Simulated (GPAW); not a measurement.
Runs of GPAW 26.7.0 on SnS2 (Berndtite-2T). It takes space group P-3m1 (No. 164, trigonal). Conventional cell: a = 3.639 Å, b = 3.639 Å, c = 5.868 Å, α = 90.00°, β = 90.00°, γ = 120.00°. Around Sn (site symmetry -3m) lie 6 S at 2.56 Å. S (site symmetry 3m) is surrounded by 3 Sn at 2.56 Å. 

| task | level | potentials or basis | spin | cell | k mesh | cutoff (eV) | maxiter | optimizer | fmax | max steps | convergence | mesh quality | gap on the mesh (eV) | pressure (GPa) | largest force (eV/Å) |
| --- | --- | --- | --- | --- | --- | --- | --- | --- | --- | --- | --- | --- | --- | --- | --- |
| single point | YS-PBE0 | GPAW PAW data sets (gpaw-data 1.2.1), pw | off | as given | 3 × 3 × 2 | 450 | 60 | - | - | - | - | coarse | 2.75 | - | (c) |
| relaxation of cell and atoms | RPBE | the program's PAW data sets (release 1.2.1) made for this functional, pw | off | relaxed | 8 × 8 × 5 | 600 | 150 | BFGS | 0.01 eV/Å | 40 | density=1e-05 forces=0.0001 | not flagged | (a) | 0.0 | - |
| band structure | RPBE | the program's PAW data sets (release 1.2.1) made for this functional, pw | off | as given | 8 × 8 × 5 | 600 | 150 | - | - | - | - | not flagged | 1.56 | 6.1 | 0.26 |
| band structure | PBEsol | PAW data sets generated in the run's folder for this functional, pw | SOC, no magnetisation | as given | 6 × 6 × 4 | 600 | 150 | - | - | - | - | not flagged | (b) | 0.9 | 0.06 |
| band structure | revPBE | the program's PAW data sets (release 1.2.1) made for this functional, pw | off | as given | 8 × 8 × 5 | 600 | 150 | - | - | - | - | not flagged | 1.54 | 5.5 | (d) |

Alike in all rows: smearing fermi-dirac 0.05 eV.

Question: Fill in the values left out.

Answer: (a) 1.64; (b) 1.37; (c) 0.59; (d) 0.24.

Caveats: some runs use coarse meshes; spin-orbit coupling is left out, which moves the levels of the heavy elements (some runs); this functional lacks dispersion, which binds the layers, so the pressure and a relaxed spacing across them are unreliable (some runs); an odd mesh through Γ misses points on the zone boundary, where band edges often lie (some runs); exact exchange converges slowly with the k mesh, and this mesh is small (some runs); the PAW data sets were made with another functional, which shifts forces and pressure a little (some runs); the real-space grid changes only in steps as the cell moves (some runs).

A k mesh can miss the band edges, and rows without SOC leave out spin-orbit coupling on Sn.

Runs at the PBE level aren't shown here.

Wall-clock times with 3 atoms in the input: revPBE band structure, 91 s; PBEsol band structure, 2 min; RPBE band structure, 2.1 min; RPBE cell relaxation, 12 min; YS-PBE0 single point, 14 min. They ran on one thread of Arm Neoverse V1. Each time covers all that its run computed. The hosts were shared with other jobs, which can slow a run.
